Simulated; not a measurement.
# WS2 (Tungstenite) (P6_3/mmc): settings compared

Aim: see how the results for WS2 (Tungstenite) move with the level of theory and the settings. Levels: PBE, PBE+D3(BJ), PBE+D3(BJ)-ATM. Tasks: relaxation of cell and atoms.

Program: an electronic-structure code. These are calculated values, not measurements. Logs are shortened: lines on timing, memory, paths and dates and some standing lists are left out, and cuts for length are marked.

## (1) The structure

Symmetry: P6_3/mmc, No. 194, hexagonal system. The conventional cell has a = 3.180 Å, b = 3.180 Å, c = 12.500 Å, α = 90.00°, β = 90.00°, γ = 120.00°. Around W (site symmetry -6m2) lie 6 S at 2.41 Å. S (site symmetry 3m) is surrounded by 3 W at 2.41 Å.

## (2) Relaxation of cell and atoms, PBE

input.yaml reads:

```yaml
crystal:
  lattice:
    - [3.18, 0.0, 0.0]
    - [-1.59, 2.753960784, 0.0]
    - [0.0, 0.0, 12.5]
  atoms:
    - { symbol: W, position: [0.6666666667, 0.3333333333, 0.75] }
    - { symbol: W, position: [0.3333333333, 0.6666666667, 0.25] }
    - { symbol: S, position: [0.6666666667, 0.3333333333, 0.375] }
    - { symbol: S, position: [0.3333333333, 0.6666666667, 0.875] }
    - { symbol: S, position: [0.6666666667, 0.3333333333, 0.125] }
    - { symbol: S, position: [0.3333333333, 0.6666666667, 0.625] }
hamiltonian:
  xc: pbe
  pseudopotentials: { kind: paw }
kpoints:
  mp_grid: { grid: [10, 10, 3] }
scf:
  occupations: { method: fermi_dirac, width: 0.05 }
output:
  forces: true
  stress: true
  eigenvalues: true
relax:
  f_tol: 0.01
  max_steps: 40
  cell: { stress_tol: 0.05 }
```

Potentials or basis: built-in PAW.

Command:

```bash
$ dft run input.yaml --threads 2 --pin off --max-ram 5632MiB --backend cpu --events-out ev --progress --plain --runs-dir out
```

Log:

```text
Warning: RAYON_NUM_THREADS=2 ignored (pool sized by the plan → 2); use --threads N
Engine: dft, aarch64-unknown-linux-gnu
Pseudopotentials: kind: paw
Pseudopotential: W, paw, valence charge 14, recommended cutoff 420 eV (normal), W.paw
Pseudopotential: S, paw, valence charge 6, recommended cutoff 420 eV (normal), S.paw
Functional definition: PBE
  parameter kappa = 0.804
  parameter beta = 0.06672455060314922
  exchange = pbe_x(kappa = kappa, mu = beta*pi^2/3)
  correlation = pbe_c(beta = beta)
Crystal: 6 atoms, lattice volume = 109.470 Å³
Basis set: ecut = 420 eV, 2129 PW (Γ), exchange–correlation on 48×48×180 points (8 copies of the dense FFT grid, shifted against one another)
Bands: 32, of which v1, the nominal top of the filled ones, is band 26 counted from 1 (25 counted from 0)
Symmetry: 24 space group operations
Space group: P63/mmc (ITA 194), of the structure as read, at distance tolerance 4.8e-5 Å
k-points: 28 of 300
Non-local potential: W, projectors of the file, l = 0: 3, l = 1: 2, l = 2: 2, l = 3: 1
Non-local potential: S, projectors of the file, l = 0: 2, l = 1: 2, l = 2: 2
PAW form: soft (Blöchl's): semilocal exchange-correlation on the pseudo side does not see the compensation charge
PAW one-centre angular grid: W, 590 points (default); XC on 64 Gauss nodes
PAW one-centre angular grid: S, 110 points (default); XC on 64 Gauss nodes
Initial density: superposition of atomic densities (neutral atoms: chi_scale 0, normalization atom), corrected by the library's trained network
Initial wavefunctions: pseudopotential atomic-orbital guess
Functional: x = pbe(κ = 0.804, μ = 0.2195149727645171), c = pbe(β = 0.06672455060314922)
SCF iter   1: F=—  HF=-24382.791122 eV  |F-HF|=—  |Δ(HF+E_count)|=         —  Δρ=5.08e-3  dr2=1.58e-2  ethr=1.77e-3  ⟨swp⟩=6.2  Hψ=4158  notcnv=0
preconditioner: auto → Resta (q_TF=auto, 2.410 Å⁻¹)  ε∞=7.5  [insulator: Δε(μ)=1.113 eV  Ē_g=8.375 eV  σ=0.050 eV  W_gap=1.00  n_scr=26 (ndim 8)  ℏωp=21.3 eV  f_vac=0.025  D(μ)=0.00/eV (n_scr^D=0)  ε∞_Penn≈7.5]
SCF iter   2: F=—  HF=-24382.795647 eV  |F-HF|=—  |Δ(HF+E_count)|=   4.53e-3  Δρ=2.71e-3  dr2=2.07e-3  ethr=3.04e-5  ⟨swp⟩=2.1  Hψ=1473  notcnv=0
SCF iter   3: F=—  HF=-24382.799401 eV  |F-HF|=—  |Δ(HF+E_count)|=   3.75e-3  Δρ=1.17e-3  dr2=4.37e-4  ethr=3.99e-6  ⟨swp⟩=2.4  Hψ=1320  notcnv=0
SCF iter   4: F=—  HF=-24382.800318 eV  |F-HF|=—  |Δ(HF+E_count)|=   9.17e-4  Δρ=6.41e-5  dr2=5.32e-6  ethr=8.41e-7  ⟨swp⟩=2.0  Hψ=1346  notcnv=0
SCF iter   5: F=—  HF=-24382.800337 eV  |F-HF|=—  |Δ(HF+E_count)|=   1.86e-5  Δρ=1.38e-5  dr2=2.39e-7  ethr=1.02e-8  ⟨swp⟩=2.0  Hψ=1483  notcnv=0
SCF iter   6: F=-24382.800337 eV  HF=-24382.800337 eV  |F-HF|=1.38e-8  |Δ(HF+E_count)|=   4.17e-8  Δρ=4.86e-6  dr2=3.28e-8  ethr=1.92e-10  ⟨swp⟩=7.8  Hψ=3913  notcnv=0
SCF 1 converged in 6 iterations: F = -24382.800337 eV  dr2 = 3.28e-8
relax step   1: F+E_penalty+E_count = -24382.80033699 eV  Δ(F+E_penalty+E_count) = +0.000e0 eV  max|allowed force component| = 1.291e-1 eV/Å  Δτ_max = 0.0000 Å  P = +2.276 GPa  Ω = 109.470 Å³  (6 SCF iters, dr2 threshold 1.00e-7 eV, accepted)
Crystal: 6 atoms, lattice volume = 116.634 Å³
Basis set: ecut = 420 eV, 2299 PW (Γ), exchange–correlation on 48×48×180 points (8 copies of the dense FFT grid, shifted against one another)
Initial density: handed on by an earlier stage of this run
Initial wavefunctions: those handed on with the density
iter 1 solved again at ethr=8.01e-5 eV; its pass at ethr=3.10e-3 eV (dr2=4.16e-2 eV) is discarded
SCF iter   1: F=—  HF=-24382.856148 eV  |F-HF|=—  |Δ(HF+E_count)|=         —  Δρ=6.06e-3  dr2=4.00e-2  ethr=8.01e-5  ⟨swp⟩=2.0  Hψ=5187  notcnv=0
preconditioner: auto → Resta (q_TF=auto, 2.385 Å⁻¹)  ε∞=7.2  [insulator: Δε(μ)=1.347 eV  Ē_g=8.292 eV  σ=0.050 eV  W_gap=1.00  n_scr=26 (ndim 8)  ℏωp=20.6 eV  f_vac=0.073  D(μ)=0.00/eV (n_scr^D=0)  ε∞_Penn≈7.2]
SCF iter   2: F=—  HF=-24382.850042 eV  |F-HF|=—  |Δ(HF+E_count)|=   6.11e-3  Δρ=3.33e-3  dr2=1.26e-2  ethr=7.70e-5  ⟨swp⟩=1.0  Hψ=897  notcnv=0
SCF iter   3: F=—  HF=-24382.848703 eV  |F-HF|=—  |Δ(HF+E_count)|=   1.34e-3  Δρ=5.60e-4  dr2=8.35e-4  ethr=2.43e-5  ⟨swp⟩=2.1  Hψ=1287  notcnv=0
SCF iter   4: F=—  HF=-24382.849041 eV  |F-HF|=—  |Δ(HF+E_count)|=   3.38e-4  Δρ=2.79e-4  dr2=1.61e-4  ethr=1.61e-6  ⟨swp⟩=2.0  Hψ=1283  notcnv=0
SCF iter   5: F=—  HF=-24382.849138 eV  |F-HF|=—  |Δ(HF+E_count)|=   9.75e-5  Δρ=1.39e-4  dr2=4.66e-5  ethr=3.09e-7  ⟨swp⟩=2.0  Hψ=1386  notcnv=0
SCF iter   6: F=—  HF=-24382.849152 eV  |F-HF|=—  |Δ(HF+E_count)|=   1.39e-5  Δρ=4.43e-5  dr2=5.26e-6  ethr=8.96e-8  ⟨swp⟩=2.0  Hψ=1259  notcnv=0
SCF iter   7: F=-24382.849158 eV  HF=-24382.849157 eV  |F-HF|=2.97e-7  |Δ(HF+E_count)|=   4.93e-6  Δρ=1.01e-5  dr2=2.67e-7  ethr=1.15e-9  ⟨swp⟩=4.9  Hψ=3926  notcnv=0
SCF 2 converged in 7 iterations: F = -24382.849158 eV  dr2 = 2.67e-7
relax step   2: F+E_penalty+E_count = -24382.84915753 eV  Δ(F+E_penalty+E_count) = -4.882e-2 eV  max|allowed force component| = 1.077e-1 eV/Å  Δτ_max = 0.0771 Å  P = -0.025 GPa  Ω = 116.634 Å³  energy of the carried Pulay correction = -1.195e-3 eV  (7 SCF iters, dr2 threshold 6.00e-7 eV, accepted)
Crystal: 6 atoms, lattice volume = 118.919 Å³
[... 125 lines left out ...]
iter 1 solved again at ethr=4.66e-8 eV; its pass at ethr=3.10e-3 eV (dr2=2.43e-5 eV) is discarded
SCF iter   1: F=—  HF=-24382.882015 eV  |F-HF|=—  |Δ(HF+E_count)|=         —  Δρ=1.52e-4  dr2=2.16e-5  ethr=4.66e-8  ⟨swp⟩=3.2  Hψ=5124  notcnv=0
preconditioner: auto → Resta (q_TF=auto, 2.340 Å⁻¹)  ε∞=6.5  [insulator: Δε(μ)=1.777 eV  Ē_g=8.299 eV  σ=0.050 eV  W_gap=1.00  n_scr=28 (ndim 8)  ℏωp=19.5 eV  f_vac=0.184  D(μ)=0.00/eV (n_scr^D=0)  ε∞_Penn≈6.5]
SCF iter   2: F=—  HF=-24382.882023 eV  |F-HF|=—  |Δ(HF+E_count)|=   7.38e-6  Δρ=8.06e-5  dr2=7.09e-6  ethr=4.15e-8  ⟨swp⟩=1.6  Hψ=986  notcnv=0
SCF iter   3: F=—  HF=-24382.882019 eV  |F-HF|=—  |Δ(HF+E_count)|=   3.59e-6  Δρ=2.75e-5  dr2=1.78e-6  ethr=1.36e-8  ⟨swp⟩=2.0  Hψ=1206  notcnv=0
SCF iter   4: F=—  HF=-24382.882017 eV  |F-HF|=—  |Δ(HF+E_count)|=   2.36e-6  Δρ=8.65e-6  dr2=2.63e-7  ethr=3.42e-9  ⟨swp⟩=2.2  Hψ=1232  notcnv=0
SCF iter   5: F=—  HF=-24382.882017 eV  |F-HF|=—  |Δ(HF+E_count)|=   5.48e-8  Δρ=2.10e-6  dr2=2.16e-8  ethr=5.05e-10  ⟨swp⟩=2.0  Hψ=1211  notcnv=0
SCF iter   6: F=—  HF=-24382.882017 eV  |F-HF|=—  |Δ(HF+E_count)|=   1.47e-8  Δρ=6.39e-7  dr2=8.33e-10  ethr=4.16e-11  ⟨swp⟩=2.0  Hψ=1330  notcnv=0
SCF iter   7: F=-24382.882017 eV  HF=-24382.882017 eV  |F-HF|=8.00e-11  |Δ(HF+E_count)|=   1.36e-9  Δρ=1.59e-7  dr2=5.63e-11  ethr=1.00e-12  ⟨swp⟩=4.1  Hψ=4265  notcnv=0
SCF 13 converged in 7 iterations: F = -24382.882017 eV  dr2 = 5.63e-11
relax step  13: F+E_penalty+E_count = -24382.88201677 eV  Δ(F+E_penalty+E_count) = +3.005e-5 eV  max|allowed force component| = 2.742e-4 eV/Å  Δτ_max = 0.0017 Å  P = +0.007 GPa  Ω = 130.730 Å³  energy of the carried Pulay correction = -1.070e-3 eV  (7 SCF iters, accepted)
Basis set: ecut = 420 eV, 2593 PW (Γ), exchange–correlation on 48×48×200 points (8 copies of the dense FFT grid, shifted against one another)
iter 1 solved again at ethr=4.57e-7 eV; its pass at ethr=3.10e-3 eV (dr2=2.38e-4 eV) is discarded
SCF iter   1: F=—  HF=-24382.882563 eV  |F-HF|=—  |Δ(HF+E_count)|=         —  Δρ=1.35e-4  dr2=1.57e-6  ethr=4.57e-7  ⟨swp⟩=4.1  Hψ=6945  notcnv=0
preconditioner: auto → Resta (q_TF=auto, 2.340 Å⁻¹)  ε∞=6.5  [insulator: Δε(μ)=1.777 eV  Ē_g=8.300 eV  σ=0.050 eV  W_gap=1.00  n_scr=28 (ndim 8)  ℏωp=19.5 eV  f_vac=0.185  D(μ)=0.00/eV (n_scr^D=0)  ε∞_Penn≈6.5]
SCF iter   2: F=—  HF=-24382.882971 eV  |F-HF|=—  |Δ(HF+E_count)|=   4.08e-4  Δρ=6.90e-5  dr2=4.08e-7  ethr=3.02e-9  ⟨swp⟩=2.9  Hψ=1769  notcnv=0
SCF iter   3: F=—  HF=-24382.883140 eV  |F-HF|=—  |Δ(HF+E_count)|=   1.69e-4  Δρ=2.10e-6  dr2=1.66e-9  ethr=7.84e-10  ⟨swp⟩=2.1  Hψ=1627  notcnv=0
SCF iter   4: F=—  HF=-24382.883140 eV  |F-HF|=—  |Δ(HF+E_count)|=   1.41e-8  Δρ=3.55e-7  dr2=2.72e-10  ethr=1.00e-12  ⟨swp⟩=8.4  Hψ=4707  notcnv=0
SCF iter   5: F=-24382.883140 eV  HF=-24382.883140 eV  |F-HF|=1.09e-11  |Δ(HF+E_count)|=  3.27e-11  Δρ=1.61e-7  dr2=5.98e-11  ethr=1.00e-12  ⟨swp⟩=5.4  Hψ=3488  notcnv=0
SCF 14 converged in 5 iterations: F = -24382.883140 eV  dr2 = 5.98e-11
relax step  14: F+E_penalty+E_count = -24382.88314032 eV  Δ(F+E_penalty+E_count) = -1.124e-3 eV  max|allowed force component| = 2.883e-5 eV/Å  Δτ_max = 0.0000 Å  P = +0.002 GPa  Ω = 130.730 Å³  stress off target by 4.99e-3 GPa  SCF on the basis re-selected at this cell (its energy is not comparable with the rows above)  (5 SCF iters)
basis re-selected at this cell: Δ(F+E_penalty+E_count) = -1.124e-3 eV, ΔP = -0.004 GPa vs the last step (what re-selecting the basis moved, of the pressure what is left beyond the Pulay correction that the steps carried, after the strain that the cell walked since its last selection, with what the two solves' SCF thresholds leave and, on support functions, any second-order correction that the steps lacked; it is no measure of the basis error at this ecutwfc). The dense FFT grid was sized anew with the basis: this SCF ran on 24×24×100 points, the steps before it on 24×24×96, so part of this shift can come from that change (see relax.cell in the input reference). This SCF's stress stands 4.99e-3 GPa from its target on what of the cell is left free (relax.cell.stress_tol is 5.00e-2 GPa) and its largest allowed force component is 2.88e-5 eV/Å (relax.f_tol is 1.00e-2 eV/Å): within both
SCF converged after 5 iterations
Free energy (F): -24382.883140 eV
Harris-Foulkes:  -24382.883140 eV  (|F-HF|=1.09e-11)
Internal energy: -24382.883140 eV  (E = F + TS)
E sigma→0 (E₀):  -24382.883140 eV
Fermi energy:    8.968804 eV
--- Per-component energies (eV) ---
  E_band       = -532.709482
  E_kinetic    = 1329.990029
  E_local      = -5406.160479  (includes V_loc(G=0)·N_el)
  E_nonlocal   = 114.493517
  E_hartree    = 2263.824513
  E_xc         = -923.281825
  E_vxc        = -828.641323  (∫ρ·V_xc dr)
  E_paw        = -19526.112796  (= ΣΔE_a)
  E_vpaw       = -270.040424  (= ΣTr[D̂ρ^β])
  E_aug_tail   = -0.000120  (compensation charges beyond the density's cutoff)
  E_ewald      = -2235.635979
  E_smearing   = -0.000000  (= −TS)
  E_closure    = -0.000000  (closes the sum)
  Σ components = -24382.883140   (vs F -24382.883140, Δ=0.00e0)
--- Forces (eV/Å), atoms counted from 1 ---
  atom   1  W      0.00000000     0.00000000    -0.00000000
  atom   2  W     -0.00000000    -0.00000000     0.00000000
  atom   3  S      0.00000000     0.00000000     0.00002883
  atom   4  S     -0.00000000    -0.00000000     0.00002883
  atom   5  S      0.00000000     0.00000000    -0.00002883
  atom   6  S     -0.00000000    -0.00000000    -0.00002883
  max |Σ_I F_I| component: 4.63e-18 eV/Å
--- Stress (GPa, compression-positive) ---
        0.001246       0.000000       0.000000
        0.000000       0.001246      -0.000000
        0.000000      -0.000000       0.004994
  P = ⅓ Tr σ = 0.0025 GPa (0.025 kbar)
--- Band table (eV; the first three rows and the last of 28) ---
  k-point 0: bands = ["-65.9902", "-65.9902", "-30.2620", "-30.2620", "-30.1143", "-30.1143", "-30.1142", "-30.1142", "-6.7585", "-6.7425", "-5.1444", "-5.1101", "1.5842", "1.7428", "5.1339", "5.1339", "5.1345", "5.1345", "5.6023", "6.1709", "6.3572", "6.3572", "6.3596", "6.3596", "7.7398", "8.1556", "10.8464", "10.8464", "10.8472", "10.8472", "10.9903", "10.9903"]
  k-point 1: bands = ["-65.9902", "-65.9902", "-30.2620", "-30.2620", "-30.1143", "-30.1143", "-30.1143", "-30.1143", "-6.7545", "-6.7466", "-5.1358", "-5.1187", "1.6222", "1.7013", "5.1340", "5.1340", "5.1343", "5.1343", "5.7277", "6.0069", "6.3578", "6.3578", "6.3590", "6.3590", "7.8680", "8.0710", "10.8466", "10.8466", "10.8470", "10.8470", "10.9931", "10.9931"]
  k-point 2: bands = ["-65.9886", "-65.9886", "-30.2563", "-30.2563", "-30.1461", "-30.1461", "-30.1217", "-30.1217", "-6.5963", "-6.5804", "-5.0839", "-5.0514", "1.7782", "1.9367", "4.7198", "4.7213", "5.1980", "5.2921", "5.2932", "5.4875", "6.1081", "6.1110", "6.4921", "6.7289", "7.6952", "8.0060", "10.5591", "10.7062", "10.7346", "10.7570", "10.8485", "10.8628"]
  k-point 27: bands = ["-65.9721", "-65.9721", "-30.3726", "-30.3726", "-30.3034", "-30.3034", "-30.1953", "-30.1953", "-4.3952", "-4.3936", "-4.2506", "-4.2489", "2.3286", "2.3347", "2.4866", "2.4902", "3.7168", "3.7178", "4.1525", "4.1702", "4.6642", "4.6890", "5.7013", "5.7132", "7.8163", "7.8283", "9.9756", "9.9794", "11.2887", "11.4021", "11.7901", "11.8457"]
--- Relaxed structure (12 steps of the walk, 12 accepted, 2 SCFs on fresh bases) ---
  F+E_penalty+E_count = -24382.88314032 eV   max|allowed force component| = 2.883e-5 eV/Å   (the final SCF, on the basis selected at the relaxed cell)
  cell:  # Å, volume = 130.7297 Å³
    - [3.1877423038403854, 5.121092677065677e-33, 4.267577230888064e-33]
    - [-1.5938711519201927, 2.7606658158441064, -2.5772882507913652e-33]
    - [1.8452574504741696e-32, 6.710027092633347e-34, 14.855159584094993]
  atoms:
    - { symbol: W, position: [0.6666666666666666, 0.3333333333333333, 0.7500000000000001] }
    - { symbol: W, position: [0.3333333333333333, 0.6666666666666666, 0.25] }
    - { symbol: S, position: [0.6666666666666666, 0.3333333333333333, 0.3557595536388217] }
    - { symbol: S, position: [0.3333333333333333, 0.6666666666666666, 0.855759553638822] }
    - { symbol: S, position: [0.6666666666666666, 0.3333333333333333, 0.14424044636117825] }
    - { symbol: S, position: [0.3333333333333333, 0.6666666666666666, 0.6442404463611782] }
```

Wall time 80 s (2 threads of Arm Neoverse N1, shared host); peak memory 0.45 GiB.

Results:

```
Free energy                            : -24382.8831 eV
Relaxed volume                         : 21.79 Å³/atom
Relaxed cell                           : a = 3.188 Å, b = 3.188 Å, c = 14.855 Å, α = 90.00°, β = 90.00°, γ = 120.00°
Space group after relaxing (to 0.05 Å) : P6_3/mmc (No. 194)
Energy gained by relaxing              : 13.8 meV/atom
Ionic steps                            : 14
Pressure after relaxing                : 0.0 GPa
Band gap on the k mesh                 : 1.78 eV, indirect (least direct gap 2.14 eV)
```

Step by step:
| step | energy change (eV) | largest force (eV/Å) | volume (Å³) |
| --- | --- | --- | --- |
| 1 | 0.0000 | 0.1291 | 109.47 |
| 2 | -0.0488 | 0.1077 | 116.63 |
| 3 | -0.0680 | 0.0337 | 118.92 |
| 4 | -0.0727 | 0.0212 | 121.30 |
| 5 | -0.0743 | 0.0176 | 123.38 |
| 6 | -0.0743 | 0.0175 | 124.49 |
| 7 | -0.0744 | 0.0007 | 124.42 |
| 8 | -0.0802 | 0.0014 | 124.42 |
| 9 | -0.0813 | 0.0071 | 126.37 |
| 10 | -0.0818 | 0.0237 | 129.08 |
| 11 | -0.0818 | 0.0010 | 129.58 |
| 12 | -0.0817 | 0.0025 | 130.56 |
| 13 | -0.0817 | 0.0003 | 130.73 |
| 14 | -0.0828 | 0.0000 | 130.73 |

Final structure:
```yaml
crystal:
  lattice:
    - [3.18774, 0.00000, 0.00000]
    - [-1.59387, 2.76067, 0.00000]
    - [0.00000, 0.00000, 14.85516]
  atoms:
    - { symbol: W, position: [0.66667, 0.33333, 0.75000] }
    - { symbol: W, position: [0.33333, 0.66667, 0.25000] }
    - { symbol: S, position: [0.66667, 0.33333, 0.35576] }
    - { symbol: S, position: [0.33333, 0.66667, 0.85576] }
    - { symbol: S, position: [0.66667, 0.33333, 0.14424] }
    - { symbol: S, position: [0.33333, 0.66667, 0.64424] }
```

Caveat: the volume moved by over 15 %; odd divisions of the mesh miss points on the zone boundary, where band edges often lie, so the gap on the mesh can be too wide; the plane-wave basis is chosen anew once the cell has moved, so the energies of steps on either side of that aren't comparable; spin-orbit coupling is left out, which moves the levels of the heavy elements; this functional lacks dispersion, which binds the layers, so the pressure and a relaxed spacing across them are unreliable, and here the layers came unbound. A k mesh can miss the band edges.

[end of part 1 of 2]
